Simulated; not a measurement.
## SrGaSnH: what symmetry allows forces and stress to be

```yaml
crystal:
  lattice:
    - [4.48290, 0.00000, 0.00000]
    - [-2.24145, 3.88231, 0.00000]
    - [0.00000, 0.00000, 5.19120]
  atoms:
    - { symbol: Sr, position: [0.00000, 0.00000, 0.00000] }
    - { symbol: Ga, position: [0.66667, 0.33333, 0.60060] }
    - { symbol: Sn, position: [0.33333, 0.66667, 0.45210] }
    - { symbol: H, position: [0.68599, 0.37197, 0.93660] }
```

Method: DFT PBE, scalar-relativistic, plane waves, PAW.

Cutoff 420 eV; k points 9×9×8 on the computed 4-atom cell (Γ-centred); Gaussian smearing, width 0.05 eV; no spin polarisation.

This distorted cell has space group Cm, with 2 operations.

Task: Without a calculation: in which directions can each atom feel a force?

Result: A force must be left unchanged by every operation that keeps its atom in place, so it lies in the space that those operations leave fixed. Atoms that the group maps onto each other feel forces of one size.
| atom | site symmetry | operations at the site | equivalent to atom | allowed force (Cartesian) |
| --- | --- | --- | --- | --- |
| Sr1 | m | 2 | 1 | in the plane normal to (1.00, 0.00, 0.00) |
| Ga2 | m | 2 | 2 | in the plane normal to (1.00, 0.00, 0.00) |
| Sn3 | m | 2 | 3 | in the plane normal to (1.00, 0.00, 0.00) |
| H4 | m | 2 | 4 | in the plane normal to (1.00, 0.00, 0.00) |

That leaves 8 independent force components of 12, tied by 2 conditions that the forces sum to zero, so 6 remain. A relaxation in this cell that keeps the symmetry moves the atoms in these directions alone.

Task: And the stress tensor?

Result: It must be invariant under the point group, which leaves 4 independent components: xz, xy vanish.

Task: Do the computed values obey this?

Result: Yes. Forces (eV/Å):
```
Sr1  0.000  0.131 -0.005
Ga2  0.000  0.067  0.009
Sn3  0.000  0.077  0.010
H4   0.000 -0.275 -0.014
```

Stress (GPa, compression positive, xx yy zz yz xz xy): 0.14 0.17 -0.11 -0.30 0.00 0.00. The program imposes the same operations on density, forces and stress, so this confirms the analysis and is no independent test of the calculation.

Timing: the PBE single point behind this (4 atoms in its input) took 64 s on one thread (processor not recorded). The command was `dft run input.yaml --threads 1 --pin off --max-ram 1331MiB --backend cpu --events-out ev --progress --plain --runs-dir out`. The program was a development build.
